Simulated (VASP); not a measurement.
Wanted: the native input for a VASP 6.6.1 run.

```yaml
Task: G0W0 quasiparticle levels
Functional: PBE
Potentials_or_basis: VASP PAW PBE potentials, release 64 (W_sv_GW, O_GW)
Cutoff: 450 eV
k_mesh: 4 × 4 × 4
Occupations: gaussian, width 0.01 eV
Spin: no spin polarisation
Cutoff_of_the_response_function: 100
Frequency_points: 64
Empty_bands: 185
GW_scheme: G0W0
GW_iterations: 1
Valence_bands_in_the_BSE: 4
Conduction_bands_in_the_BSE: 6
Further_INCAR_settings: ALGO = BSE; EDIFF = 1e-08; NBANDS = 201
```

WO3:

```
W O
1.0
     3.80620    0.00000    0.00000
     0.00000    3.80620    0.00000
     0.00000    0.00000    3.80620
W O
1 3
Cartesian
  0.0000 0.0000 0.0000
  1.9031 0.0000 0.0000
  0.0000 1.9031 0.0000
  0.0000 0.0000 1.9031
```

The cell comes from a database or a generator and needn't be the stable form of this composition.

One way to write it, as run:

POSCAR

```
WO3
1.0
    3.8062047500      0.0000000000      0.0000000000
    0.0000000000      3.8062047500      0.0000000000
    0.0000000000      0.0000000000      3.8062047500
W O
1 3
Direct
    0.0000000000      0.0000000000      0.0000000000
    0.5000000000      0.0000000000      0.0000000000
    0.0000000000      0.5000000000      0.0000000000
    0.0000000000      0.0000000000      0.5000000000
```

INCAR.step1

```
SYSTEM = WO3
  PREC = Accurate
  ENCUT = 450
  EDIFF = 1E-8
  ISMEAR = 0
  SIGMA = 0.01
  LREAL = .False.
  LASPH = .True.
  NELM = 80
  ALGO = Fast
  LWAVE = .True.
  LCHARG = .False.
  GGA = PE
```

INCAR.step2

```
SYSTEM = WO3
  PREC = Accurate
  ENCUT = 450
  EDIFF = 1E-8
  ISMEAR = 0
  SIGMA = 0.01
  LREAL = .False.
  LASPH = .True.
  NELM = 1
  ALGO = Exact
  LWAVE = .True.
  LCHARG = .False.
  GGA = PE
  NBANDS = 201
  LOPTICS = .True.
  ISTART = 1
```

INCAR.step3

```
SYSTEM = WO3
  PREC = Accurate
  ENCUT = 450
  EDIFF = 1E-8
  ISMEAR = 0
  SIGMA = 0.01
  LREAL = .False.
  LASPH = .True.
  ALGO = EVGW0
  LWAVE = .True.
  LCHARG = .False.
  GGA = PE
  NELMGW = 1
  NBANDS = 201
  ENCUTGW = 100
  NOMEGA = 64
  PRECFOCK = Fast
  ISTART = 1
  NBANDSGW = 24
```

INCAR.step4

```
SYSTEM = WO3
  PREC = Accurate
  ENCUT = 450
  EDIFF = 1E-8
  ISMEAR = 0
  SIGMA = 0.01
  LREAL = .False.
  LASPH = .True.
  ALGO = BSE
  LWAVE = .False.
  LCHARG = .False.
  GGA = PE
  NBANDS = 201
  ENCUTGW = 100
  NBANDSO = 4
  NBANDSV = 6
  ANTIRES = 0
  OMEGAMAX = 20
  PRECFOCK = Fast
  ISTART = 1
  NBSEEIG = 10
```

KPOINTS

```
Automatic mesh
0
Gamma
  4 4 4
  0 0 0
```

Potentials or basis: VASP PAW PBE potentials, release 64 (W_sv_GW, O_GW).

The run is started by

```sh
$ cat potpaw_PBE.64/W_sv_GW/POTCAR potpaw_PBE.64/O_GW/POTCAR > POTCAR
$ cp INCAR.step1 INCAR
$ mpirun -np 1 vasp_std > vasp.out
$ cp INCAR.step2 INCAR
$ mpirun -np 1 vasp_std > vasp.out
$ cp INCAR.step3 INCAR
$ mpirun -np 1 vasp_std > vasp.out
$ cp INCAR.step4 INCAR
$ mpirun -np 1 vasp_std > vasp.out
```

It gave:

```json
{"Band gap on the k mesh, mean-field level": "0.59 eV, indirect (least direct gap 1.63 eV)", "Quasiparticle gap": "1.25 eV", "Least direct quasiparticle gap": "2.39 eV"}
```

Caveat: bands, screening cutoff and mesh are small and nothing is extrapolated, so the quasiparticle values aren't converged; spin-orbit coupling is left out, which moves the levels of the heavy elements.

Wall time 15 min on 1 thread of AMD EPYC 7R43 64-Core Processor (Zen 3), on a shared host, peak memory 0.49 GiB.
